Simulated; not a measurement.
## NbRh3 (Pm-3m) under several functionals

Plane-wave DFT with scalar-relativistic PAW potentials. The same structure was relaxed (cell and atoms, symmetry kept) in separate runs at each level. No spin polarisation.

| level | cutoff (eV) | k mesh | V (Å³/atom) | a (Å) | B0 (GPa) |
| --- | --- | --- | --- | --- | --- |
| PBE+D3(BJ) | 420 | 12×12×12 | 14.301 | 3.853 | – |
| r2SCAN | 500 | 12×12×12 | 14.451 | 3.866 | 273 |
| PBE | 420 | 12×12×12 | 14.734 | 3.892 | – |

Task: Where does PBEsol (420 eV, k mesh 12×12×12) fall?

Result: V (Å³/atom) 14.214, a (Å) 3.845. Its volume is the smallest of the set. The usual order of volumes, PBEsol < PBE, holds here (14.214, 14.734 Å³/atom). As a rule PBEsol, built on the gradient expansion of slowly varying densities, lies between LDA and PBE; PBE's stronger gradient term for exchange weakens bonds. Adding D3 to PBE changes the volume by -2.9 %; the term is attractive, so it pulls cells in. In metals the pairwise form ignores screening by the conduction electrons and often pulls in too far. r2SCAN lies 1.9 % under PBE in volume.

Cost: 8 runs of about 3.7 core-minutes in all, on Intel Xeon 6975P-C (Granite Rapids), Intel Xeon Platinum 8559C (Emerald Rapids) (shared hosts).